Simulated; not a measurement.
The system is YbAl3.

```
Yb Al
1.0
     4.29210    0.00000    0.00000
     0.00000    4.29210    0.00000
     0.00000    0.00000    4.29210
Yb Al
1 3
Direct
  0.00000 0.00000 0.00000
  0.50000 0.00000 0.50000
  0.50000 0.50000 0.00000
  0.00000 0.50000 0.50000
```

The cell comes from a database or a generator and needn't be the stable form of this composition.

Base run:

* Program: an electronic-structure code
* Functional: PBE
* Potentials or basis: built-in PAW
* Cutoff: 420 eV (not typed: the program's choice for these potentials)
* k mesh: 6 × 6 × 6
* Occupations: gaussian, width 0.012 eV
* Spin: collinear spin, ferromagnetic start
* Starting moments: [1.0, 0.0, 0.0, 0.0] μB

Its results: band gap on the k mesh none (metal or under the smearing width); pressure -2.8 GPa; net moment 0.00 μB per cell.

Question: The run is repeated on the same cell with these changes: functional from PBE to r2SCAN; cutoff from 420 eV (not typed: the program's choice for these potentials) to 500 eV (not typed: the program's choice for these potentials); occupations from gaussian, width 0.012 eV to fermi-dirac, width 0.05 eV. What comes out?

Answer: Band gap on the k mesh none (metal or under the smearing width); pressure -4.3 GPa; net moment 0.00 μB per cell.

Caveats: spin-orbit coupling is left out, which moves the levels of the heavy elements; without U or exact exchange the f levels are misplaced, which can close gaps and shift moments and volumes; the starting moments weren't kept; the magnetic or orbital state may not be the lowest (some runs); the PAW data sets come from PBE, with cores solved anew for the run's functional, which leaves a small shift of forces and pressure (some runs).

Wall times with 4 atoms in the input: PBE single point, 1.6 s on 2 threads of AMD EPYC 9R45 (Zen 5); r2SCAN band structure, 37 s on one thread of Intel Xeon at 2.3 GHz. Launch command of the longer: `dft run input.yaml --threads 1 --pin off --max-ram 3584MiB --backend cpu --events-out ev --progress --plain --runs-dir out`. Each time covers all that its run computed. The hosts were shared, and the program was a development build.
